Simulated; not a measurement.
**RuB2**

**What was measured.** A cell as deposited of orthorhombic RuB2 (space group Pmmn), temperature not stated, from the Crystallography Open Database (1962, doi:10.1038/195377a0), has axes, shortest first, 2.865, 4.045, 4.645 Å and 8.97 Å³/atom.

Method: r²SCAN, scalar-relativistic; no spin polarisation; PAW, 500 eV, Γ-centred 10×6×8 mesh, 0.05 eV Gaussian smearing; PAW files: the program's generated set soft_2.

```xyz
6
Lattice="2.8677 0.0000 0.0000 0.0000 4.6439 0.0000 0.0000 0.0000 4.0382" Properties=species:S:1:pos:R:3 pbc="T T T"
B     0.0000    3.7354    1.4634
B     0.0000    0.9085    1.4634
B     1.4339    1.4135    2.5749
B     1.4339    3.2304    2.5749
Ru    0.0000    0.0000    3.4183
Ru    1.4339    2.3219    0.6199
```

The chain of runs began from a cell as deposited in COD, expanded in volume.

The cell above was scaled in volume, and shape and atoms were relaxed at each volume within its symmetry. Energies are counted from the cell above.

| V (Å³/atom) | ΔE (meV/atom) | P (GPa) |
| --- | --- | --- |
| 8.60 | 14.1 | 13.1 |
| 8.78 | 3.4 | 6.2 |
| 8.96 | 0.0 | 0.0 |
| 9.14 | 3.2 | -5.6 |
| 9.32 | 12.3 | -10.6 |
| 9.59 | 35.7 | -17.2 |

Problem. What do the points give for the equilibrium volume, the bulk modulus and its pressure derivative (third-order Birch–Murnaghan)?

Solution. V0 = 8.96 Å³/atom, B0 = 293 GPa, B0′ = 4.3.

B0·V0 = 293.2 GPa × 8.96 Å³ = 16.40 eV/atom sets the scale: near the minimum ΔE ≈ ½ B0 V0 x², with x = V/V0 − 1, and a pressure of 2.9 GPa squeezes the volume by about 1 %. At the ends of the curve: x = −4.0 % predicts 13.1 meV/atom and the run gives 14.1; x = +7.0 % predicts 40.3 meV/atom and the run gives 35.7. The lopsidedness is anharmonic: atoms resist being pushed together more than being pulled apart.

**Comparison.** The computed cell (2.868, 4.038, 4.644 Å, 8.96 Å³/atom) differs from the database's by −0.1 % in volume, about −0.0 % in length. Agreement this close is partly luck: the calculation is for a static lattice, the crystal has zero-point motion and thermal expansion. The run is a metal.

Wall-clock times with 6 atoms in the input, where recorded: r2SCAN fixed-volume relaxation (5 runs), 20 to 27 s each; r2SCAN single point, 32 s. They ran on 4 threads of Arm Neoverse V2. Launch command: `dft run input.yaml --threads 4 --pin off --max-ram 7168MiB --backend cpu --events-out ev --progress --plain --runs-dir out`. Each time covers all that its run computed. The hosts were shared with other jobs. The program was a development build.
